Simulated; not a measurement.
**CrCuSe2 (R3m) under compression and expansion**

The reference geometry is a structure as deposited in COD; nothing is relaxed.

The runs share LDA, 8×8×8 k mesh, Fermi–Dirac smearing of 0.05 eV. PAW means the program on its default frozen-core files; LAPW is all-electron LAPW. Site moments are integrated in spheres about the atoms, whose radii differ between the methods.

The reference run was typed so:

```yaml
crystal:
  lattice:
    - [1.838, 1.0611697948, 6.4566666667]
    - [-1.838, 1.0611697948, 6.4566666667]
    - [0.0, -2.1223395895, 6.4566666667]
  atoms:
    - { symbol: Cr, position: [0.0, 0.0, 0.0], spin: 3.0 }
    - { symbol: Cu, position: [0.144, 0.144, 0.144] }
    - { symbol: Se, position: [0.261, 0.261, 0.261] }
    - { symbol: Se, position: [0.739, 0.739, 0.739] }
magnetization:
  spin_polarized: true
kpoints:
  mp_grid: { grid: [8, 8, 8] }
scf:
  occupations: { method: fermi_dirac, width: 0.05 }
hamiltonian:
  xc: lda
  pseudopotentials: { kind: paw }
output:
  forces: true
  stress: true
  eigenvalues: true
  populations: true
  write_density: true
  write_potential: true
  elf: true
  volumetric_format: npy
```

Command: `dft run input.yaml --threads 2 --pin off --max-ram 6144MiB --backend cpu --events-out ev --progress --plain --runs-dir out`

The input for «volume scaled by 0.8» by LAPW differs from it in these lines, output keys apart:

```diff
-    - [1.838, 1.0611697948, 6.4566666667]
-    - [-1.838, 1.0611697948, 6.4566666667]
-    - [0.0, -2.1223395895, 6.4566666667]
+    - [1.7062480552, 0.985102774, 5.9938383805]
+    - [-1.7062480552, 0.985102774, 5.9938383805]
+    - [0.0, -1.970205548, 5.9938383805]
-  pseudopotentials: { kind: paw }
+  pseudopotentials: { kind: all_electron, lapw: { basis_error: 0.001 } }
```

The cell shown is scaled evenly to other volumes, and every spin-polarised run starts from the same moments.

The search for lower states is left at its default.

Task: Over V/V₀ from 0.72 to 1.18, do the moments collapse, and if so where?

Result: The moments survive down to the smallest volume, V/V₀ = 0.72 at 42 GPa, where the largest is 1.54 μB.
```
V/V₀  Å³/atom  M PAW (μB/cell)  M LAPW (μB/cell)  largest site moment, PAW (μB)  P PAW (GPa)  P LAPW (GPa)  F − F(unpolarised), PAW (meV/atom)
0.72    13.60             1.78                 –                           1.54         41.8             –                                 -31
 0.8    15.11             2.37              2.37                           2.07         19.6          19.7                                 -71
0.85    16.06             2.61                 –                           2.30         10.3             –                                -103
 0.9    17.00             2.82              2.82                           2.51          3.5           3.5                                -137
0.95    17.95             2.94                 –                           2.66         -1.8             –                                -171
   1    18.89             2.99              2.99                           2.77         -5.9          -5.9                                -204
1.05    19.83             3.00              3.00                           2.86         -9.0          -9.0                                -235
 1.1    20.78             3.00                 –                           2.93        -11.3             –                                -263
1.18    22.29             3.00                 –                           3.05        -13.8             –                                -303
```

Task: Fit a third-order Birch–Murnaghan equation to the PAW pressures of the magnetic runs between 0.85 and 1.11 V₀. What are the zero-pressure volume and bulk modulus, and what do the unpolarised runs give?

Result: V = 17.59 Å³/atom (0.931 V₀), B = 94 GPa, B′ = 3.9, with a worst miss of 0.05 GPa. The unpolarised pressures, 4.8, -2.4, -7.5, -11.3, -14.0, -15.9 GPa at V/V₀ = 0.85, 0.9, 0.95, 1, 1.05, 1.1, give 16.65 Å³/atom and 120 GPa, so the moments change the volume by +5.7 %. Cell shape and inner coordinates are held, so these aren't the relaxed crystal's values unless symmetry fixes them.

The PAW files were made with PBE; the program remakes their cores once for the run's functional and then keeps them frozen. Under strong compression frozen cores are worth checking against an all-electron run. These are results for the start and cell typed. The real compound can order otherwise, in a larger cell, or not at all, since semilocal functionals without spin fluctuations often overstate magnetism; near a collapse of the moment, mesh and smearing move it by tens of per cent.

Time and hardware: 22 timed runs behind this (inputs of 4 atoms) took 3.2 s to 1.9 min of wall time each (median 14 s), on 2 threads of Intel Xeon 6975P-C (Granite Rapids). The hosts were shared, so the times are rough. The program was a development build.
